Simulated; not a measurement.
AlIr: the effect of functional

AlIr:

```
Ir Al
1.0
     2.97446    0.00000    0.00000
     0.00000    2.97446    0.00000
     0.00000    0.00000    2.97446
Ir Al
1 1
Direct
  0.50000 0.50000 0.50000
  0.00000 0.00000 0.00000
```

The cell comes from a database or a generator and needn't be the stable form of this composition.

The cell isn't the ideal one: volume scaled by 0.98.

Alike in all runs:

- Program: an electronic-structure code
- Task: single point
- Potentials or basis: all-electron LAPW, scalar-relativistic
- Basis error allowed: 0.001 eV/atom
- k mesh: 9 × 9 × 9
- Occupations: fermi-dirac, width 0.05 eV
- Spin: no spin polarisation

```tsv
functional	cutoff	pressure (GPa)
LDA	252 eV (chosen from the basis error)	?
PBEsol	251 eV (chosen from the basis error)	3.6
r2SCAN	251 eV (chosen from the basis error)	4.8
```

Task: What does the run with functional LDA give?

Result: Pressure -1.6 GPa.

Runs at the PBE level aren't shown here.

Wall-clock times with 2 atoms in the input: PBEsol single point, 7.7 s; LDA single point, 8.2 s; r2SCAN single point, 18 s. They ran on one thread of Intel Xeon at 2.7 GHz. This isn't a like-for-like benchmark. The hosts were shared, and the program was a development build.
